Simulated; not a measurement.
Computed with DFT PBE, scalar-relativistic, plane waves, PAW. All cells share a 420 eV cutoff and Γ-centred k meshes spaced at most about 0.3 Å⁻¹ (about 0.25 or finer for metals, 2π included). No spin polarisation.

All energies are static (0 K, no zero-point motion).

Question: Which of these relaxed structures of HfSi is the lowest in energy?
A.

```xyz
8
Lattice="6.8967 0.0000 0.0000 0.0000 3.7949 0.0000 0.0000 0.0000 5.2481" Properties=species:S:1:pos:R:3 pbc="T T T"
Hf    4.6602    0.9487    1.9605
Hf    2.2364    2.8461    3.2876
Hf    5.6848    2.8461    4.5845
Hf    1.2119    0.9487    0.6636
Si    3.7457    0.9487    4.5128
Si    3.1510    2.8461    0.7353
Si    6.5993    2.8461    1.8887
Si    0.2974    0.9487    3.3593
```

B.

```xyz
2
Lattice="3.1256 0.0000 0.0000 -1.5628 2.7068 0.0000 0.0000 0.0000 4.3008" Properties=species:S:1:pos:R:3 pbc="T T T"
Hf    1.5628    0.9023    2.1504
Si    0.0000    0.0000    0.0000
```

Answer: A. The other, B, lies 0.45 eV/atom higher. Forms: A FeB type, Pnma; B P-6m2. Counting Si atoms around Hf (those within 1.25 times the shortest such distance or 1.15 times the sum of covalent radii): A has Hf 7; B has Hf 6. A holds Si–Si chains (shortest 2.47 Å); in B the shortest Si–Si distance is 3.13 Å. Origin: A, reached from a cell as deposited in COD, among other starts; B, invented.

These runs have no spin–orbit coupling, which can matter for Hf. Cells relaxed within their symmetry can be saddle points. Some types were kept out of the candidates beforehand, so the set may lack a known form.
